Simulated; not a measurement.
Cs2O2 (Immm) from a database structure, relaxed with r2SCAN, was run in a PAW code under altered settings. All numbers are computed, without spin polarisation but where a row says otherwise.

```
Cs O
1.0
    -2.15795    3.22788    3.77416
     2.15795   -3.22788    3.77416
     2.15795    3.22788   -3.77416
Cs O
2 2
Cartesian
  0.0000 0.0000 1.9184
  0.0000 0.0000 5.6299
  0.0000 3.9762 0.0000
  0.0000 2.4795 0.0000
```

The base run's other keys:
```yaml
kpoints:
  mp_grid: { grid: [4, 4, 4] }
hamiltonian:
  xc: hse06
scf:
  occupations: { method: fixed }
  n_extra_bands: 5
```

It takes 17 iterations with 2025 plane waves at 420 eV and 18 k points, and leaves a mean stress of -0.08 GPa. The gap over this mesh is 3.223 eV. It ran on 4 threads of Arm Neoverse V2, with other jobs on the host.

Outcomes, with energy and stress as changes against the base:
```tsv
setting	outcome	ΔF (meV/atom)	Δ mean stress (GPa)	gap on the mesh (eV)	iterations	wall time
PBE hybrid, exx coeff 0.1, omega 0.3 1/Å	converged	–	+0.8	2.308	13	19 s
PBE hybrid, exx coeff 0.1, omega 0.2078 1/Å	converged	–	+0.7	2.400	13	18 s
PBE hybrid, exx coeff 0.5, omega 0.1 1/Å	converged	–	-1.3	5.398	20	24 s
scf.mixing.beta: 0.05	converged	0.0	0.0	3.223	16	19 s
```
A dash marks a value that wasn't obtained or can't be compared. Stress is positive in compression. The base took 21 s.

- PBE hybrid, exx coeff 0.1, omega 0.3 1/Å. That is 10 % exact exchange, screened with ω = 0.3 1/Å, against HSE06's 25 % screened at 0.208 1/Å. The mean stress moves by +0.8 GPa and the gap on the mesh by -0.914 eV (to 2.308). Totals of different functionals aren't comparable.
- PBE hybrid, exx coeff 0.1, omega 0.2078 1/Å. That is 10 % exact exchange, screened with ω = 0.2078 1/Å, against HSE06's 25 % screened at 0.208 1/Å. The mean stress moves by +0.7 GPa and the gap on the mesh by -0.823 eV (to 2.400). Totals of different functionals aren't comparable.
- PBE hybrid, exx coeff 0.5, omega 0.1 1/Å. That is 50 % exact exchange, screened with ω = 0.1 1/Å, against HSE06's 25 % screened at 0.208 1/Å. The mean stress moves by -1.3 GPa and the gap on the mesh by +2.175 eV (to 5.398). Totals of different functionals aren't comparable. The program warns that on this mesh the truncation of the exchange isn't bounded, so part of the change can be an error of the mesh.

Within 1 meV an atom, 0.1 GPa and 0.005 eV of the base stay: scf.mixing.beta: 0.05.

Spin-orbit coupling is left out.

The stress of a hybrid is loosely converged in these runs.

The meshes of the hybrids are coarse, so their gaps aren't converged to the digits shown.
